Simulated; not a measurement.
ZrGeSe:

```xyz
6
Lattice="3.6900 0.0000 0.0000 0.0000 3.6900 0.0000 0.0000 0.0000 8.2400" Properties=species:S:1:pos:R:3 pbc="T T T"
Zr    1.8450    0.0000    6.0317
Zr    0.0000    1.8450    2.2083
Se    1.8450    0.0000    3.1477
Se    0.0000    1.8450    5.0923
Ge    1.8450    1.8450    0.0000
Ge    0.0000    0.0000    0.0000
```

* Program: an electronic-structure code
* Task: relaxation of cell and atoms
* Functional: r2SCAN
* Dispersion: D3(BJ)
* Potentials or basis: built-in PAW
* Cutoff: 500 eV (not typed: the program's choice for these potentials)
* k mesh: 7 × 7 × 4
* Occupations: fermi-dirac, width 0.05 eV
* Spin: no spin polarisation

At the start: volume 18.70 Å³/atom.

Q: Where does the relaxation end?

A: It ends after 7 steps and the volume is 18.95 Å³/atom (+1.4 %); space group P4/nmm (No. 129, to 0.05 Å).

Step by step:
| step | energy change (eV) | largest force (eV/Å) | volume (Å³) |
| --- | --- | --- | --- |
| 1 | 0.0000 | 0.5572 | 112.20 |
| 2 | -0.0315 | 0.0868 | 114.12 |
| 3 | -0.0325 | 0.0854 | 113.81 |
| 4 | -0.0334 | 0.0108 | 113.74 |
| 5 | -0.0335 | 0.0017 | 113.70 |
| 6 | -0.0335 | 0.0005 | 113.73 |
| 7 | -0.0340 | 0.0004 | 113.73 |

Final structure:
```
Zr Se Ge
1.0
     3.70564    0.00000    0.00000
     0.00000    3.70564    0.00000
     0.00000    0.00000    8.28192
Zr Se Ge
2 2 2
Direct
  0.50000 0.00000 0.73738
  0.00000 0.50000 0.26262
  0.50000 0.00000 0.37852
  0.00000 0.50000 0.62148
  0.50000 0.50000 0.00000
  0.00000 0.00000 0.00000
```

Caveat: the plane-wave basis is chosen anew once the cell has moved, so the energies of steps on either side of that aren't comparable; pairwise dispersion overbinds metals, which lowers pressure and volume; the PAW data sets come from PBE, with cores solved anew for the run's functional, which leaves a small shift of forces and pressure; the dispersion damping was fitted for another functional or another form of the correction.

Timing: the r2SCAN+D3(BJ) cell relaxation behind this (6 atoms in its input) took 2.4 min of wall time on 2 threads of Arm Neoverse V1, with a peak memory of 0.76 GiB. The command was `dft run input.yaml --threads 2 --pin off --max-ram 5632MiB --backend cpu --events-out ev --progress --plain --runs-dir out`. The host was shared, and the program was a development build.
